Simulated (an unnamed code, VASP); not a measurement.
## One calculation of Li2O, two programs

POSCAR

```
Li2O
1.0
    0.0000000000      2.3787850000      2.2402150000
    2.3787850000      0.0000000000      2.2402150000
    2.3787850000      2.3787850000      0.0000000000
Li O
2 1
Direct
    0.2500000000      0.2500000000      0.2500000000
    0.7500000000      0.7500000000      0.7500000000
    0.0000000000      0.0000000000      0.0000000000
```

File INCAR.step1:

```
ALGO = Normal ; EDIFF = 1E-4
ENCUT = 520 ; GGA = PE
ISMEAR = 0 ; LASPH = T
LCHARG = F ; LREAL = F
LWAVE = T ; NBANDS = 13
NELM = 100 ; PREC = Accurate
SIGMA = 0.05
```

The input INCAR.step2:

```
ALGO = Normal ; EDIFF = 1E-6
ENCUT = 520 ; ISIF = 2
ISMEAR = 0 ; ISTART = 1
LASPH = T ; LCHARG = T
LELF = T ; LMIXTAU = T
LREAL = F ; LVHAR = T
LWAVE = F ; METAGGA = R2SCAN
NBANDS = 13 ; NELM = 100
PREC = Accurate ; SIGMA = 0.05
```

Contents of KPOINTS:

```
k-points
0
Gamma
  8 8 8
```

Input for the unnamed code:

```yaml
crystal:
  lattice:
    - [0.0, 2.378785, 2.240215]
    - [2.378785, 0.0, 2.240215]
    - [2.378785, 2.378785, 0.0]
  atoms:
    - { symbol: Li, position: [0.25, 0.25, 0.25] }
    - { symbol: Li, position: [0.75, 0.75, 0.75] }
    - { symbol: O, position: [0.0, 0.0, 0.0] }
basis:
  ecutwfc: 500
kpoints:
  mp_grid: { grid: [8, 8, 8] }
hamiltonian:
  xc: r2scan
scf:
  occupations: { method: gaussian, width: 0.05 }
output:
  forces: true
  stress: true
  eigenvalues: true
```

Change from the starting cell: strain +0.030 along x and y, -0.030 along z, atoms carried along.

Alike in both runs: task single point; functional r2SCAN; k mesh 8 × 8 × 8; occupations gaussian, width 0.05 eV; no spin polarisation.

|  | VASP | unnamed code |
| --- | --- | --- |
| version | VASP 6.6.1 | unnamed code |
| potentials or method | VASP PAW PBE potentials, release 64 (Li_sv, O) | scalar-relativistic, plane waves, PAW |
| plane-wave cutoff (eV) | 520 | 500 |
| valence electrons in the cell | 12 | 12 |

The unnamed code gave:

| Property | Result |
| --- | --- |
| gap on the k mesh at the Fermi level (eV) | 5.44 |
| least direct gap on the mesh (eV) | 5.64 |

Question: Which values does VASP return?

Answer: gap on the k mesh at the Fermi level (eV): 5.40; least direct gap on the mesh (eV): 5.75.

 A k mesh can miss the band edges.

Run times:

|  | unnamed code | VASP |
| --- | --- | --- |
| wall time | 2.5 s | not given |
| run on | 1 thread | 1 core |
| processor | Arm Neoverse V1 | Intel Xeon Platinum 8488C (Sapphire Rapids) |
| launch command | `dft run input.yaml --threads 1 --pin off --max-ram 2560MiB --backend cpu --events-out ev --progress --plain --runs-dir out` | `mpirun -np 1 vasp_std > vasp.out` |

Each time is that of a single run on a host shared with other jobs, which can slow it. A time includes anything else that the run computed. The unnamed code was a development build. These times show the scale of the cost.
